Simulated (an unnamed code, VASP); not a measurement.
# SiC (Moissanite 3C): VASP beside the unnamed code

Aim: how closely do two programs agree when they are given the same cell, functional and k mesh? The cell is taken from a series of runs on this material, whose earlier steps may have relaxed, scaled, displaced or heated it; both programs get it as it stands.

Calculated with the unnamed code; plane waves, with VASP 6.6.1 beside it; PBEsol.

## (1) Set-up

Symmetry: F-43m, No. 216, cubic system. The conventional cell has a = 4.358 Å, b = 4.358 Å, c = 4.358 Å, α = 90.00°, β = 90.00°, γ = 90.00°. Si has 4 C at 1.89 Å nearest. Nearest to C lie 4 Si at 1.89 Å. Farther neighbours are not listed.

As a file:

```cif
data_structure
_symmetry_space_group_name_H-M 'P 1'
_symmetry_Int_Tables_number 1
_cell_length_a 3.0816
_cell_length_b 3.0816
_cell_length_c 3.0816
_cell_angle_alpha 60.000
_cell_angle_beta 60.000
_cell_angle_gamma 60.000
_cell_volume 20.69
loop_
_atom_site_label
_atom_site_type_symbol
_atom_site_fract_x
_atom_site_fract_y
_atom_site_fract_z
_atom_site_occupancy
Si1 Si 0.00000 0.00000 0.00000 1
C2 C 0.75000 0.75000 0.75000 1
```

## (2) the unnamed code: single point, PBEsol

The unnamed code runs on its default PAW (the set named soft_2) files.

With cell and atoms fixed, the geometry can't cause a difference; cores, projectors, grids and the points listed under the comparison can.

input.yaml reads:

```yaml
crystal:
  lattice:
    - [0.0, 2.179, 2.179]
    - [2.179, 0.0, 2.179]
    - [2.179, 2.179, 0.0]
  atoms:
    - { symbol: Si, position: [0.0, 0.0, 0.0] }
    - { symbol: C, position: [0.75, 0.75, 0.75] }
kpoints:
  mp_grid: { grid: [9, 9, 9] }
scf:
  occupations: { method: fixed }
hamiltonian:
  xc: pbesol
  pseudopotentials: { kind: paw }
output:
  optics:
    e_range: [0, 20]
    de: 0.05
    sigma: 0.1
    nscf_kmesh: { grid: [12, 12, 12] }
    bands: { spectra_wanted_up_to: 20 }
```

Run with:

```
$ dft run input.yaml --threads 4 --pin off --max-ram 8192MiB --backend cpu --events-out ev --progress --plain --runs-dir out
```

Numbers of over 12 decimals in the logs are rounded to 6 here.

The program printed:

```text
Engine: dft, aarch64-unknown-linux-gnu
Pseudopotentials: kind: paw
Pseudopotential: Si, paw, valence charge 4, recommended cutoff 420 eV (normal), Si.paw
Pseudopotential: C, paw, valence charge 4, recommended cutoff 420 eV (normal), C.paw
Functional definition: PBEsol
  exchange = pbesol_x
  correlation = pbesol_c
Crystal: 2 atoms, lattice volume = 20.692 Å³
Basis set: ecut = 420 eV, 411 PW (Γ)
Bands: 8, of which v1, the nominal top of the filled ones, is band 4 counted from 1 (3 counted from 0)
Symmetry: 24 space group operations
Space group: F-43m (ITA 216), of the structure as read, at distance tolerance 2.7e-5 Å
k-points: 35 of 729 (time reversal used)
Non-local potential: Si, projectors of the file, l = 0: 2, l = 1: 2, l = 2: 2
Non-local potential: C, projectors of the file, l = 0: 2, l = 1: 2, l = 2: 1
PAW form: soft (Blöchl's): semilocal exchange-correlation on the pseudo side does not see the compensation charge
PAW frozen core: Si, regenerated for the run's functional, and the local potential with it (the file was generated under x = pbe(κ = 0.804, μ = 0.219515), c = pbe(β = 0.066725))
PAW frozen core: C, regenerated for the run's functional, and the local potential with it (the file was generated under x = pbe(κ = 0.804, μ = 0.219515), c = pbe(β = 0.066725))
PAW one-centre angular grid: Si, 110 points (default); XC on 64 Gauss nodes
PAW one-centre angular grid: C, 110 points (default); XC on 64 Gauss nodes
Initial density: superposition of atomic densities (neutral atoms: chi_scale 0, normalization atom), corrected by the library's trained network
Initial wavefunctions: pseudopotential atomic-orbital guess
Functional: x = pbesol(κ = 0.804, μ = 0.123457), c = pbesol(β = 0.046)
SCF iter   1: F=—  HF=-868.710581 eV  |F-HF|=—  |Δ(HF+E_count)|=         —  Δρ=8.21e-3  dr2=1.68e-2  ethr=1.77e-3  ⟨swp⟩=4.8  Hψ=1969  notcnv=0  defer=56
preconditioner: auto → none  [insulator: Δε(μ)=1.283 eV  Ē_g=13.947 eV  n_scr=0 (ndim 8)  ℏωp=23.1 eV  f_vac=0.000  ε∞_Penn≈3.7]
SCF iter   2: F=—  HF=-868.705963 eV  |F-HF|=—  |Δ(HF+E_count)|=   4.62e-3  Δρ=2.39e-3  dr2=9.79e-4  ethr=2.10e-4  ⟨swp⟩=2.6  Hψ=693  notcnv=0  defer=64
SCF iter   3: F=—  HF=-868.705690 eV  |F-HF|=—  |Δ(HF+E_count)|=   2.73e-4  Δρ=7.36e-4  dr2=7.13e-5  ethr=1.22e-5  ⟨swp⟩=2.5  Hψ=476  notcnv=0  defer=64
SCF iter   4: F=—  HF=-868.705693 eV  |F-HF|=—  |Δ(HF+E_count)|=   2.37e-6  Δρ=1.01e-4  dr2=9.31e-7  ethr=8.92e-7  ⟨swp⟩=2.0  Hψ=420  notcnv=0  defer=1
SCF iter   5: F=—  HF=-868.705696 eV  |F-HF|=—  |Δ(HF+E_count)|=   3.45e-6  Δρ=7.75e-6  dr2=1.07e-8  ethr=1.16e-8  ⟨swp⟩=2.1  Hψ=401  notcnv=0
SCF iter   6: F=—  HF=-868.705696 eV  |F-HF|=—  |Δ(HF+E_count)|=   2.69e-9  Δρ=1.87e-6  dr2=4.45e-10  ethr=1.34e-10  ⟨swp⟩=2.0  Hψ=377  notcnv=0
SCF iter   7: F=-868.705696 eV  HF=-868.705696 eV  |F-HF|=6.82e-13  |Δ(HF+E_count)|=  6.66e-11  Δρ=4.09e-8  dr2=2.18e-13  ethr=1.00e-12  ⟨swp⟩=2.6  Hψ=1313  notcnv=0
SCF 1 converged in 7 iterations: F = -868.705696 eV  dr2 = 2.18e-13
  greatest PAW one-centre occupation: 0.643 electrons in one spin orbital (limit 2), on the C atom at site 1 (counted from 0), in its partial waves of l = 0
NSCF: frozen V_eff on 72 k-points
NSCF: frozen V_eff on 1 k-points
output.optics: what the bands over the 16 summed would add to eps1, eps2 and the energy-loss function is held between a lower and an upper bound (7 Lanczos steps). eps1, eps2 and their loss function (loss_summed_bands) are given on every row as the summed bands alone make them. Along an axis, on a row where the two bounds hold the loss function to about 1 % of the greater of itself and 0.5 % of |1/eps|, its cell (loss_completed) is given, with the completed eps1 and eps2 that it is formed of (a cell that is left empty reads nan in the table and null in the record). The two bounds hold it so along every axis on all 401 rows up to 20.000 eV. [rest of the remark cut]
SCF converged after 7 iterations
Free energy (F): -868.705696 eV
Harris-Foulkes:  -868.705696 eV  (|F-HF|=6.82e-13)
Internal energy: -868.705696 eV  (E = F + TS)
E sigma→0 (E₀):  -868.705696 eV
Fermi energy:    9.418592 eV
--- Per-component energies (eV) ---
  E_band       = 28.073839
  E_kinetic    = 135.253408
  E_local      = -103.793932  (includes V_loc(G=0)·N_el)
  E_nonlocal   = 51.978863
  E_hartree    = 31.537119
  E_xc         = -104.608849
  E_vxc        = -109.133881  (∫ρ·V_xc dr)
  E_paw        = -594.341197  (= ΣΔE_a)
  E_vpaw       = -9.304870  (= ΣTr[D̂ρ^β])
  E_aug_tail   = 0.000011  (compensation charges beyond the density's cutoff)
  E_ewald      = -284.783780
  E_core_change = 0.052661  (= ΣΔE_core)
  E_smearing   = -0.000000  (= −TS)
  E_closure    = 0.000000  (closes the sum)
  Σ components = -868.705696   (vs F -868.705696, Δ=0.00e0)
--- Band table (eV; the first three rows and the last of 35) ---
  k-point 0: bands = ["-6.0027", "9.4186", "9.4186", "9.4186", "15.5859", "16.6611", "16.6611", "16.6611"]
  k-point 1: bands = ["-5.7607", "8.1984", "9.2551", "9.2551", "15.8400", "16.9527", "16.9527", "17.0389"]
  k-point 2: bands = ["-5.0480", "5.7555", "8.9003", "8.9003", "15.4539", "17.2798", "17.2798", "18.3909"]
  k-point 34: bands = ["-0.9380", "2.4131", "4.2698", "5.2521", "14.3945", "18.1118", "18.3771", "20.5403"]
```

Run time: 3.1 s. Hardware: 4 threads of Arm Neoverse V2, shared host; peak memory 0.46 GiB.

## (3) VASP: single point, PBEsol

The same cell, functional and mesh now go to VASP, with its own data sets.

Lines of VASP's logs that name or quote its potential files are left out.

INCAR reads:

```
SYSTEM = SiC
PREC = Accurate
ENCUT = 520
EDIFF = 1E-06
NELM = 120
ISMEAR = 0
SIGMA = 0.01
LREAL = .FALSE.
ALGO = Normal
GGA = PS
NBANDS = 10
LORBIT = 11
LWAVE = .FALSE.
LCHARG = .FALSE.
ISIF = 2
LASPH = .TRUE.
GGA_COMPAT = .FALSE.
EFERMI = MIDGAP
```

POSCAR reads:

```
SiC
1.0
    0.0000000000      2.1790000000      2.1790000000
    2.1790000000      0.0000000000      2.1790000000
    2.1790000000      2.1790000000      0.0000000000
Si C
1 1
Direct
    0.0000000000      0.0000000000      0.0000000000
    0.7500000000      0.7500000000      0.7500000000
```

KPOINTS reads:

```
Automatic mesh
0
Gamma
9 9 9
0 0 0
```

Potentials, in the order of the species: Si and C (PBE family, release 64).

Run with:

```
$ mpirun -np 1 vasp_std
```

The program printed:

```text
[banner, memory and clock lines left out]
running    1 mpi-ranks, on    1 nodes
 distrk:  each k-point on    1 cores,    1 groups
 distr:  one band on    1 cores,    1 groups

 POSCAR found type information on POSCAR SiC
 POSCAR found :  2 types and       2 ions
|                                                                             |
|               ----> ADVICE to this user running VASP <----                  |
|                                                                             |
|     You enforced a specific xc type in the INCAR file but a different       |
|     [... a line on the potential file left out ...]
|     I HOPE YOU KNOW WHAT YOU ARE DOING!                                     |
|                                                                             |

 LDA part: xc-table for (Slater+PW92), standard interpolation
 POSCAR, INCAR and KPOINTS ok, starting setup
 FFT: planning ... GRIDC
 FFT: planning ... GRID_SOFT
 FFT: planning ... GRID
 WAVECAR not read
 entering main loop
       N       E                     dE             d eps       ncg     rms          rms(c)
DAV:   1     0.349819773172E+01    0.34982E+01   -0.39697E+03   732   0.671E+02
DAV:   2    -0.170688451675E+02   -0.20567E+02   -0.19546E+02   898   0.114E+02
DAV:   3    -0.177096982909E+02   -0.64085E+00   -0.63979E+00   820   0.174E+01
DAV:   4    -0.177123661074E+02   -0.26678E-02   -0.26676E-02   824   0.140E+00
DAV:   5    -0.177123784410E+02   -0.12334E-04   -0.12334E-04   822   0.879E-02    0.874E+00
DAV:   6    -0.159951637481E+02    0.17172E+01   -0.62771E+00   726   0.120E+01    0.392E+00
DAV:   7    -0.159291788445E+02    0.65985E-01   -0.36185E-01   818   0.367E+00    0.177E+00
DAV:   8    -0.159148125849E+02    0.14366E-01   -0.21229E-02   728   0.997E-01    0.158E-01
DAV:   9    -0.159146428038E+02    0.16978E-03   -0.15287E-03   860   0.221E-01    0.110E-01
DAV:  10    -0.159146868290E+02   -0.44025E-04   -0.10828E-04   758   0.713E-02    0.230E-02
DAV:  11    -0.159146870358E+02   -0.20690E-06   -0.11426E-05   788   0.200E-02    0.484E-03
DAV:  12    -0.159146872667E+02   -0.23089E-06   -0.52619E-07   364   0.495E-03
   1 F= -.15914687E+02 E0= -.15914687E+02  d E =0.000000E+00
```

Parts of OUTCAR (step 3):

```text
ion  position               nearest neighbor table
   1  0.000  0.000  0.000-   2 1.89   2 1.89   2 1.89   2 1.89
   2  0.750  0.750  0.750-   1 1.89   1 1.89   1 1.89   1 1.89

  LATTYP: Found a face centered cubic cell.
 ALAT       =     4.3580000000

 Subroutine GETGRP returns: Found 24 space group operations
 (whereof 24 operations were pure point group operations)

The static configuration has the point symmetry T_d .

 Found     35 irreducible k-points:

   k-points           NKPTS =     35   k-points in BZ     NKDIM =     35   number of bands    NBANDS=     10

   dimension x,y,z NGX =    24 NGY =   24 NGZ =   24
   dimension x,y,z NGXF=    48 NGYF=   48 NGZF=   48

   ENCUT  =  520.0 eV  38.22 Ry    6.18 a.u.   5.73  5.73  5.73*2*pi/ulx,y,z

   NELECT =       8.0000    total number of electrons

 k-points in reciprocal lattice and weights: Automatic mesh
   0.00000000  0.00000000  0.00000000       0.001
   0.11111111  0.00000000  0.00000000       0.011
   0.22222222  0.00000000  0.00000000       0.011
   0.33333333  0.00000000  0.00000000       0.011
   0.44444444  0.00000000  0.00000000       0.011
   0.11111111  0.11111111  0.00000000       0.008
   0.22222222  0.11111111  0.00000000       0.033
   0.33333333  0.11111111  0.00000000       0.033
   0.44444444  0.11111111  0.00000000       0.033
[...]
-0.33333333  0.44444444  0.11111111       0.033
  -0.33333333  0.44444444  0.22222222       0.033

 average (electrostatic) potential at core
       1 -80.1155       2 -44.9544

 E-fermi :   8.7466

 k-point     1 :       0.0000    0.0000    0.0000
  band No.  band energies     occupation
      1      -7.3674      2.00000
      2       8.0569      2.00000
      3       8.0569      2.00000
      4       8.0569      2.00000
      5      14.2440      0.00000
      6      15.2991      0.00000
      7      15.2991      0.00000
      8      15.2991      0.00000
      9      22.5129      0.00000
    ...

 k-point     2 :       0.1111    0.0000    0.0000
  band No.  band energies     occupation
      1      -7.1255      2.00000
      2       6.8361      2.00000
      3       7.8932      2.00000
      4       7.8932      2.00000
      5      14.4909      0.00000
      6      15.5911      0.00000
      7      15.5911      0.00000
      8      15.6836      0.00000
      9      21.4077      0.00000
    ...

 k-point     3 :       0.2222    0.0000    0.0000
  band No.  band energies     occupation
      1      -6.4127      2.00000
      2       4.3927      2.00000
      3       7.5386      2.00000
      4       7.5386      2.00000
      5      14.1000      0.00000
      6      15.9177      0.00000
      7      15.9177      0.00000
      8      17.0396      0.00000
      9      20.9109      0.00000
    ...

  Total        0.0228244      0.0228244      0.0228244     -0.0000000     -0.0000000     -0.0000000
  in kB        1.7672944      1.7672944      1.7672944     -0.0000000     -0.0000000     -0.0000000
  external PRESSURE =       1.7672944 kB  Pullay stress =       0.0000000 kB

  energy-cutoff  :      520.00
  volume of cell :       20.69
      direct lattice vectors                 reciprocal lattice vectors
     0.000000000  2.179000000  2.179000000    -0.229463056  0.229463056  0.229463056
     2.179000000  0.000000000  2.179000000     0.229463056 -0.229463056  0.229463056
     2.179000000  2.179000000  0.000000000     0.229463056  0.229463056 -0.229463056

 POSITION                                       TOTAL-FORCE (eV/Angst)
 -----------------------------------------------------------------------------------
      0.00000      0.00000      0.00000         0.000000      0.000000      0.000000
      3.26850      3.26850      3.26850        -0.000000     -0.000000     -0.000000
 -----------------------------------------------------------------------------------
    total drift:                               -0.000000     -0.000000     -0.000000

  FREE ENERGIE OF THE ION-ELECTRON SYSTEM (eV)
  ---------------------------------------------------
  free  energy   TOTEN  =       -15.9146872667 eV

  energy  without entropy=      -15.9146872667  energy(sigma->0) =      -15.91468727

 total charge
# of ion       s       p       d       tot
------------------------------------------
    1        0.708   0.973   0.000   1.682
    2        0.833   1.699   0.000   2.532
--------------------------------------------------
tot          1.541   2.673   0.000   4.214

[... 3 further parts left out ...]
```

The run ends at a pressure of 0.18 GPa.

## (4) Side by side

Known differences besides the potentials themselves: fixed occupations in the unnamed code, narrow Gaussian smearing in VASP; the cutoff is 420 eV in the unnamed code and 520 eV in VASP; the unnamed code makes its cores anew for this functional, VASP keeps those of its PBE data sets. Total energies have different zeros and are not compared.

The two programs side by side:

```tsv
quantity	unnamed code	VASP	difference
gap on the k mesh (eV)	1.389	1.379	+0.010
```

A gap on the mesh is an upper bound, since the band edges may lie between its points.

## (5) Summary of results

```
difference in gap on the k mesh (single point, PBEsol) : 0.0097 eV
```

The difference in gap on the k mesh is 0.0097 eV (single point, PBEsol), within the 0.08 eV picked in this series as the mark of a large difference. How closely two codes agree says nothing of how well the functional describes the real material.

[Lines on the potential files, build, host, timing and source positions are cut from VASP's logs without a mark.]

[Logs are printed without paths, hosts, clocks, repeated set-up lines and the standing remarks that a program may print on its own settings, such as how far it seeks lower states.]

[Hosts, paths, dates, database ids (printed as entryN), source tags and the programs' standing remarks are cut or masked in the printed files.]

[VASP runs that did not converge can be left out without a line of their own.]
